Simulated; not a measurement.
ZrO2, one structure, two calculations

Cell: a refined structure from the COD whose atoms were relaxed with PBE, the cell held.

Space group P2_1/c (No. 14); a = 5.1420, b = 5.2087, c = 5.3099 Å, β = 99.17°.

| site | Wyckoff | site symmetry | x | y | z |
| --- | --- | --- | --- | --- | --- |
| Zr | 4e | 1 | 0.2768 | 0.0423 | 0.2098 |
| O5 | 4e | 1 | 0.0719 | 0.3389 | 0.3392 |
| O9 | 4e | 1 | 0.4479 | 0.7581 | 0.4795 |

One atom of each set is listed.

First run. All values are calculated (DFT, PBE, plane waves and PAW, scalar-relativistic, 420 eV cutoff, Γ-centred 6×6×6 k-points, Fermi–Dirac smearing 0.02 eV), not measured.

```tsv
site	V_zz (10²¹ V/m²)	η
Zr	5.63	0.13
O5	1.06	0.83
O9	1.11	0.81
```

Second run. The same atoms and settings, except that the functional is r2SCAN and the cutoff is 500 eV.

Task: What does the second run give?

Result: 

```json
{"site": "Zr", "V_zz": "5.66", "η": "0.13", "change of V_zz": "+0.03"}
{"site": "O5", "V_zz": "1.03", "η": "0.90", "change of V_zz": "-0.03"}
{"site": "O9", "V_zz": "1.15", "η": "0.84", "change of V_zz": "+0.04"}
```

The largest change of V_zz is on O9, from 1.11 to 1.15. In per cent, |V_zz| changes by +1 on Zr, -3 to +4 on O (all sites that start above 0.5).

Without spin–orbit coupling (the program notes it for Zr) the gradients can shift by some per cent, and by up to a factor of two, as the program warns.
For the first run: At this cell the principal stresses reach 6 GPa in size with PBE, which can matter for small gradients.

Timing: of two timed runs behind this (inputs of 12 atoms), the shorter took 26 s of wall time and the longer 30 s, on 4 threads of Arm Neoverse V2. Launch command: `dft run input.yaml --threads 4 --pin off --max-ram 8192MiB --backend cpu --events-out ev --progress --plain --runs-dir out`. The hosts were shared, and the program was a development build.
